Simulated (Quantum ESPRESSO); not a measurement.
## SiC (Moissanite 3C) under changes of volume

One of the cells (10.346 Å³/atom); the others are scaled copies at fixed shape and fractional positions:

```
Si C
1.0
     0.00000    2.17900    2.17900
     2.17900    0.00000    2.17900
     2.17900    2.17900    0.00000
Si C
1 1
Direct
  0.00000 0.00000 0.00000
  0.75000 0.75000 0.75000
```

| Item | Value |
| --- | --- |
| Program | Quantum ESPRESSO 7.5 |
| Functional | SCAN |
| Potentials or basis | SG15 PBE 1.2 |
| Cutoff | 1197 eV |
| Density cutoff | 4789 eV |
| k mesh | 8 × 8 × 8 |
| Occupations | fermi-dirac, width 0.05 eV |
| Spin | no spin polarisation |

```tsv
volume (Å³/atom)	energy over the lowest point (meV/atom)	pressure (GPa)	gap on the mesh (eV)
9.725	33.90	16.9	1.66
9.932	15.76	11.2	1.67
10.139	?	?	?
10.346	0.00	1.2	1.69
10.553	1.17	-3.1	1.70
10.760	7.65	-7.0	1.71
10.967	18.96	-10.5	1.72
```

What does the run at 10.139 Å³/atom give?

Energy over the lowest point 4.67 meV/atom; pressure 6.0 GPa; gap on the mesh 1.68 eV.

Worked out: A Birch-Murnaghan fit of order 3 (a polynomial in V^(-2/3)) to the other rows has its minimum at 10.41 Å³/atom with B0 = V·E''(V) = 221 GPa and B' = 3.7. It gives 4.67 meV/atom at 10.139 Å³/atom, against the run's 4.67, and -dE/dV = 6.0 GPa, against 6.0. A straight line through the other rows of the gap, of slope 0.499 eV per unit of ln V, gives 1.68 eV, against the run's 1.68.

Energies are extrapolated to zero smearing.

Caveats: the potentials were made for another functional, which shifts forces and pressure.

A mesh can miss the band edges.

Cost: 7 timed runs behind this (SCAN single point; inputs of 2 atoms) took 2 to 2.4 min of wall time each (median 2.2 min), on 2 MPI ranks of Arm Neoverse V1. Launch command: `OMP_NUM_THREADS=1 mpirun -n 2 pw.x -nk 2 -in pw.in > pw.out`. The hosts were shared, so the times are rough.
